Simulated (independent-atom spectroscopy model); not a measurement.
Calculated for a thin film: kinematic factor at the mean atomic weight, Rutherford cross section in the laboratory frame with L'Ecuyer screening, area = atoms × cross section. Energy loss, isotope splitting and nuclear resonances are left out, resolution is ideal, and atoms about as light as the ion give no peak. Conditions: 2.3 MeV ⁴He ions, scattering angle 120°.

Problem. Which composition gives this spectrum?

```
energy (keV)  relative intensity
        1495                10.0
        2042               100.0
        2116                92.7
```

In this model the signal per atom, relative to the largest, is 0.0537 for the peak at 1495, 0.539 for the peak at 2042, 1.00 for the peak at 2116.

A. NdSi₂Ru
B. NdSiRu
C. NdSi₃Ru
D. NdSi₂Ru₂

Solution. D. Assignments: 1495 Si, 2042 Ru, 2116 Nd. Intensity over signal per atom gives Si 10.0/0.0537 ≈ 190, Ru 100.0/0.539 ≈ 190, Nd 92.7/1.00 ≈ 93, in the ratio 2 : 2 : 1.
